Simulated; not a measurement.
# VIr: relaxation

Input:

```yaml
crystal:
  lattice:
    - [3.857008, 0.0, 0.0]
    - [0.0, 3.857008, 0.0]
    - [0.0, 0.0, 3.622829]
  atoms:
    - { symbol: Ir, position: [0.0, 0.0, 0.0] }
    - { symbol: V, position: [0.0, 0.5, 0.5] }
    - { symbol: V, position: [0.5, 0.0, 0.5] }
    - { symbol: Ir, position: [0.5, 0.5, 0.0] }
  symmetry: { tolerance: 0.0003 }
kpoints:
  mp_grid: { grid: [5, 5, 5], shift: [0.5, 0.5, 0.5] }
magnetization:
  spin_polarized: false
scf:
  occupations: { method: methfessel_paxton, width: 0.1 }
hamiltonian:
  pseudopotentials: { kind: paw }
  xc: pbe
  hubbard: { sites: [{ species: Ir, l: d, u_eff: 5.0 }], double_counting: fll }
basis:
  ecutwfc: 420
output:
  forces: true
  stress: true
  eigenvalues: true
relax:
  max_steps: 40
  cell: {}
```

Launch command:

```bash
dft run input.yaml --threads 1 --pin off --max-ram 2560MiB --backend cpu --events-out ev --progress --plain --runs-dir out
```

Origin of the cell: a database entry, scaled a little.

Output (shortened):

```
Ir: projections on atomic orbitals take those of the free atom [Kr 4d10 4f14] 5s2 5p6 5d7 6s2, of charge +0.00 (hamiltonian.pseudopotentials.projection_atoms); the dataset's partial waves lea […]
V: projections on atomic orbitals take those of the free atom [Ne] 3s2 3p6 3d3 4s2, of charge +0.00 (hamiltonian.pseudopotentials.projection_atoms); the dataset's partial waves leave at most […]
Pseudopotentials: kind: paw
Pseudopotential: Ir, paw, valence charge 17, recommended cutoff 420 eV (normal), Ir.paw
Pseudopotential: V, paw, valence charge 13, recommended cutoff 420 eV (normal), V.paw
Functional definition: PBE
  exchange = pbe_x(kappa = kappa, mu = beta*pi^2/3)
  correlation = pbe_c(beta = beta)
Crystal: 4 atoms, lattice volume = 53.895 Å³
Basis set: ecut = 420 eV, 1061 PW (Γ), exchange–correlation on 54×54×50 points (8 copies of the dense FFT grid, shifted against one another)
Bands: 36, of which v1, the nominal top of the filled ones, is band 30 counted from 1 (29 counted from 0)
Symmetry: 32 space group operations
[… 6 lines left out …]
Initial density: superposition of atomic densities (chi_scale 0.1, normalization cell, long waves kept (reshape's long-wave potential 0.00 eV rms))
Functional: x = pbe(κ = 0.804, μ = 0.219515), c = pbe(β = 0.066725)
SCF iter   1: F=—  HF=-29690.633016 eV  Δρ=1.27e-1  dr2=1.55e1
SCF iter   2: F=—  HF=-29689.994735 eV  S|Δr|=    0.00e0  Δρ=1.04e-1  dr2=7.22e0  defer=13
SCF iter   3: F=—  HF=-29689.420283 eV  S|Δr|=    0.00e0  Δρ=3.17e-2  dr2=4.08e-1  defer=15
SCF iter   4: F=—  HF=-29689.579822 eV  S|Δr|=    0.00e0  Δρ=1.47e-2  dr2=8.21e-2  defer=17
SCF iter   5: F=—  HF=-29689.632411 eV  S|Δr|=    0.00e0  Δρ=2.88e-3  dr2=4.99e-3  defer=20
SCF iter   6: F=—  HF=-29689.631920 eV  S|Δr|=    0.00e0  Δρ=7.08e-4  dr2=4.06e-4  defer=20
SCF iter   7: F=—  HF=-29689.631867 eV  S|Δr|=    0.00e0  Δρ=2.11e-4  dr2=2.30e-5  defer=20
SCF iter   8: F=—  HF=-29689.631857 eV  S|Δr|=    0.00e0  Δρ=5.22e-5  dr2=1.21e-6  defer=20
SCF iter   9: F=-29689.631857 eV  HF=-29689.631857 eV  S|Δr|=    0.00e0  Δρ=1.25e-5  dr2=5.55e-8
relax step   1: F+E_penalty+E_count = -29689.631857 eV  Δ(F+E_penalty+E_count) = +0.000e0 eV  max|allowed force component| = 0.0 eV/Å  Δτ_max = 0.0000 Å  P = +10.238 GPa  Ω = 53.895 Å³  (9 SC […]
relax step   2: F+E_penalty+E_count = -29689.654581 eV  Δ(F+E_penalty+E_count) = -2.272e-2 eV  max|allowed force component| = 0.0 eV/Å  Δτ_max = 0.0000 Å  P = -7.070 GPa  Ω = 57.431 Å³  energ […]
relax step   3: F+E_penalty+E_count = -29689.691472 eV  Δ(F+E_penalty+E_count) = -3.689e-2 eV  max|allowed force component| = 0.0 eV/Å  Δτ_max = 0.0000 Å  P = -0.460 GPa  Ω = 55.928 Å³  energ […]
relax step   4: F+E_penalty+E_count = -29689.691689 eV  Δ(F+E_penalty+E_count) = -2.173e-4 eV  max|allowed force component| = 0.0 eV/Å  Δτ_max = 0.0000 Å  P = +0.002 GPa  Ω = 55.831 Å³  energ […]
relax step   5: F+E_penalty+E_count = -29689.692633 eV  Δ(F+E_penalty+E_count) = -9.436e-4 eV  max|allowed force component| = 0.0 eV/Å  Δτ_max = 0.0000 Å  P = -0.004 GPa  Ω = 55.831 Å³  stress off target by 1.50e-2 GPa […]
SCF 5 converged in 6 iterations: F = -29689.692633 eV  dr2 = 1.46e-11
basis re-selected at this cell: Δ(F+E_penalty+E_count) = -9.436e-4 eV, ΔP = -0.006 GPa vs the last step (what re-selecting the basis moved, of the pressure what is left beyond the Pulay corre […]
SCF converged after 6 iterations
Stability not checked: this state was not tested for a lower state beside it, because cold or Methfessel-Paxton smearing, or corrected tetrahedra, fill the levels in a way that the test cannot read (fill_not_monotonic; […]
Free energy (F): -29689.692633 eV
Harris-Foulkes:  -29689.692633 eV  (|F-HF|=1.46e-11)
Internal energy: -29689.694429 eV  (E = F + TS)
E sigma→0 (E₀):  -29689.693082 eV
Entropy (-TS):   0.001797 eV (0.449 meV/atom)
Fermi energy:    20.348127 eV
--- Per-component energies (eV) ---
  E_band       = -516.147029
  E_kinetic    = 1922.580529
  E_local      = -4042.682376  (includes V_loc(G=0)·N_el)
  E_nonlocal   = 52.975466
  E_hartree    = 1683.516116
  E_xc         = -798.673903
  E_vxc        = -933.300857  (∫ρ·V_xc dr)
  E_hubbard    = 7.363007  (on-site DFT+U / exact-exchange correction)
  E_vhub       = -26.009583  (the Hubbard potential's part of the band-sum identity)
  E_paw        = -20670.992350  (= ΣΔE_a)
  E_vpaw       = -856.743009  (= ΣTr[D̂ρ^β])
  E_aug_tail   = 0.000618  (compensation charges beyond the density's cutoff)
  E_ewald      = -7843.781537
  E_smearing   = 0.001797  (= −TS)
  Σ components = -29689.692633   (vs F -29689.692633, Δ=0.00e0)
--- Forces (eV/Å), atoms counted from 1 ---
  atom   1  Ir    -0.000000    -0.000000     0.000000
  atom   2  V     -0.000000    -0.000000     0.000000
  atom   3  V     -0.000000     0.000000     0.000000
  atom   4  Ir     0.000000    -0.000000     0.000000
  max |Σ_I F_I| component: 0.0 eV/Å
--- Stress (GPa, compression-positive) ---
        0.001535      -0.000000       0.000000
        0.000000       0.001535       0.000000
        0.000000       0.000000      -0.015050
  P = ⅓ Tr σ = -0.0040 GPa (-0.040 kbar)
Occupation matrices written to <dir>
--- Relaxed structure (4 steps of the walk, 4 accepted, 1 SCFs on fresh bases) ---
  F+E_penalty+E_count = -29689.692633 eV   max|allowed force component| = 0.0 eV/Å   (the final SCF, on the basis selected at the relaxed cell)
  cell:  # Å, volume = 55.8315 Å³
    - [3.895320, 0.0, 0.0]
    - [0.0, 3.895320, 0.0]
    - [0.0, 0.0, 3.679534]
  atoms:
    - { symbol: Ir, position: [0.0, 0.0, 0.0] }
    - { symbol: V, position: [0.0, 0.500000, 0.5] }
    - { symbol: V, position: [0.500000, 0.0, 0.5] }
    - { symbol: Ir, position: [0.500000, 0.500000, 0.0] }
```

Caveats: no spin polarisation, so a magnetic state may lie lower; no spin-orbit coupling, though heavy elements are present; the k mesh is coarse if the cell is a metal; the relaxation held the start's symmetry, so the end may be a saddle point.

It ran for 9 s on 1 thread of Intel(R) Xeon(R) 6975P-C (Granite Rapids), with other jobs on the host, peak memory 0.43 GiB, from the program's own first density.
